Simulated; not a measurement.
Zr: the change of pressure and energy less free atoms with volume per atom

Periodic Kohn-Sham DFT of a crystal at fixed atoms; pressure and stress are positive in compression; the energy is the free energy less that of spherical unpolarised free atoms; site moments are those in the method's own spheres, positive along +z. The results are calculated, by an electronic-structure code.

Cell of the first row (space group Im-3m, No. 229):
```
Zr
1.0
     -1.7731     1.7731     1.7731
      1.7731    -1.7731     1.7731
      1.7731     1.7731    -1.7731
Zr
1
Direct
  0.00000 0.00000 0.00000
```

Settings of every row: method all-electron LAPW; functional PBE; relativity scalar; k mesh 14x14x14; filling fermi-dirac; smearing width 0.08 eV; basis error target 0.5 meV/atom; nucleus gaussian.

Atom start moment: 0 on all atoms.

| row | volume per atom (Å³) | pressure (GPa) | energy less free atoms (eV/atom) |
| --- | --- | --- | --- |
| 1 | 22.296 | 2.261 | -7.2318 |
| 2 | 22.533 | 1.285 | -7.2344 |
| 3 | 22.77 | 0.349 | -7.2356 |
| 4 | 23.245 | -1.408 | -7.234 |
| 5 | 23.482 | -2.232 | -7.2313 |
| 6 | 23.719 | -3.022 | -7.2274 |
| 7 | 23.956 | -3.779 | -7.2223 |
| 8 | 24.193 | -4.504 | -7.2162 |
| 9 | 24.668 | ? | ? |
| 10 | 24.905 | -6.504 | -7.1917 |
| 11 | 25.142 | -7.115 | -7.1816 |

Question: what pressure and energy less free atoms should row 9 give?

Worked fit of pressure. Take u = (V_r/V)^(2/3) − 1 with V_r = 23.601 Å³ an atom, which is twice the finite (Eulerian) strain; such expansions in the strain, on which the Birch-Murnaghan equation of state is built, carry the rest volume and the bulk modulus. The shown rows have u = 0.03865, 0.03135, 0.02418, 0.01018, 0.00338, -0.00332, -0.0099, -0.01638, -0.03522, -0.04129. Least squares give pressure = −2.6331 + 117.887 × u + 226.23 × u² GPa; a straight line predicts inner rows, each left out in turn, worse (root mean square 0.13 against 0.00094 GPa). The rows lie off it by 0.000, 0.000, -0.001, 0.002, 0.000, 0.000, -0.001, -0.001, 0.000, 0.000. The pressure vanishes at u = 0.0215, or V = 22.86 Å³ an atom, and there the bulk modulus at fixed shape and fractions is B = −V dP/dV = (2/3)(1 + u) dP/du = 86.9 GPa. The withheld row has u = -0.02905, so the fit gives −2.6331 + 117.887 × (-0.02905) + 226.23 × (-0.02905)² = -5.867 GPa.

The calculation gave -5.866 GPa. The fit lies 0.001 GPa (0.011 % of the column's range) below it, one unit of the last digit.

Worked fit of energy less free atoms. Take u = (V_r/V)^(2/3) − 1 with V_r = 23.601 Å³ an atom, which is twice the finite (Eulerian) strain; such expansions in the strain, on which the Birch-Murnaghan equation of state is built, carry the rest volume and the bulk modulus. The shown rows have u = 0.03865, 0.03135, 0.02418, 0.01018, 0.00338, -0.00332, -0.0099, -0.01638, -0.03522, -0.04129. Least squares give energy less free atoms = −7.22947 − 0.5832 × u + 13.732 × u² − 5.1 × u³ eV/atom; a parabola predicts inner rows, each left out in turn, worse (root mean square 6.5e-05 against 3.2e-05 eV/atom). All shown rows lie on it to the printed digit. Its lowest point lies at u = 0.0215, or V = 22.86 Å³ an atom, and the curvature there gives the bulk modulus at fixed shape and fractions, B = (4/9)(1 + u)² E″(u)/V = 87.1 GPa. The withheld row has u = -0.02905, so the fit gives −7.22947 − 0.5832 × (-0.02905) + 13.732 × (-0.02905)² − 5.1 × (-0.02905)³ = -7.2008 eV/atom.

The calculation gave -7.2008 eV/atom. The fit meets it to the printed digit.

Timing: 11 timed runs behind this needed 5.1 to 8 s of wall time each (median 7.1 s), on one thread of Arm Neoverse V2. Launch command: `dft run input.yaml --threads 1 --pin off --max-ram 3072MiB --backend cpu --events-out ev --progress --plain --runs-dir out`. The hosts were shared with other jobs. The program was a development build.
